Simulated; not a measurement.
# One structure, 3 elements: TiPt3, ZrPt3, HfPt3

Plane-wave DFT with scalar-relativistic PAW potentials, cutoff 420 eV, Γ-centred meshes chosen by cell and gap, Gaussian smearing with energies taken to zero width. Every cell was relaxed (cell and atoms) in a run of its own, within the symmetry of its start. Functional: PBEsol.

All members share space group Pm-3m and the same sites; only the element on one set of sites changes (Ti, Zr, Hf). Members needn't be the stable form of their composition. Energies over the elements, where given, are against the elements' standard states in the same functional (H₂, N₂, O₂ and halogens uncorrected, Hg as a solid). The first member:

Space group Pm-3m (No. 221). a = 3.899 Å, b = 3.899 Å, c = 3.899 Å, α = 90.00°, β = 90.00°, γ = 90.00°
```
atom site symmetry x y z
  Ti    1a m-3m  0.0000  0.0000  0.0000
  Pt    3c    4/mm.m  0.0000  0.5000  0.5000
```

| compound | V (Å³/atom) | a (Å) | energy over elements (eV/atom) |
| --- | --- | --- | --- |
| TiPt3 | 14.82 | 3.899 | -0.883 |
| HfPt3 | 15.83 | 3.986 | -1.092 |

Q: Predict the member with Zr.

A: V (Å³/atom) 15.96, a (Å) 3.997, energy over elements (eV/atom) -1.055. Interpolating linearly in period between Ti and Hf would give 15.33 Å³/atom (4.0 % too small), with -0.988 eV/atom over the elements. Over the whole series the volume has no steady trend down the group (least for Ti); all are metallic on the mesh; binding against the elements strengthens. Hf is no larger than Zr here (15.83 against 15.96 Å³/atom), as one expects from the lanthanide contraction and relativistic shrinking of 6s.

Spin-orbit coupling is left out, which matters for the bands of heavy elements.

Time and hardware: 7 timed runs behind this needed 1.2 to 57 s of wall time each (median 17 s), on 1 to 4 threads of virtual AMD Turin (Zen 5), where recorded. Some hosts were shared, and the program was a development build.
